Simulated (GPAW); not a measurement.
Crystal: Cr.

```
CELL_PARAMETERS angstrom
2.71400 0.00000 0.00000
-1.35700 2.35039 0.00000
0.00000 0.00000 4.41000
ATOMIC_POSITIONS crystal
Cr 0.66667 0.33333 0.75000
Cr 0.33333 0.66667 0.25000
```

This isn't the form of Cr at room conditions, which is bcc.

Base run:

| Quantity | Value |
| --- | --- |
| Program | GPAW 26.7.0 |
| Functional | LDA |
| Potentials or basis | the program's PAW data sets (release 1.2.1) made for this functional |
| Cutoff | 600 eV |
| Basis | pw |
| k mesh | 11 × 11 × 6 |
| Occupations | fermi-dirac, width 0.05 eV |
| Spin | collinear spin, random start |
| Starting moments | [2.16, -0.29] μB |

Its results: band gap on the k mesh none (metal or under the smearing width); pressure -39.0 GPa.

**Question.** After a change of settings the same cell gave: band gap on the k mesh none (metal or under the smearing width); pressure -40.2 GPa. Which change was it?
A. spin from collinear spin, random start to collinear spin, ferromagnetic start; moments at the start from [2.16, -0.29] to [3.0, 3.0]
B. spin from collinear spin, random start to collinear spin, ferromagnetic start; moments at the start from [2.16, -0.29] to [4.5, 4.5]
C. spin from collinear spin, random start to collinear spin, ferrimagnetic start; moments at the start from [2.16, -0.29] to [3.0, -1.5]
D. spin from collinear spin, random start to no spin polarisation

**Answer.** D.

Caveats: the pressure on the cell as given is tens of GPa.

Cost: 5 timed runs behind this (LDA single point; inputs of 2 atoms) took 45 s to 2.4 min of wall time each (median 2 min), on one thread of Arm Neoverse N1. The hosts were shared with other jobs.
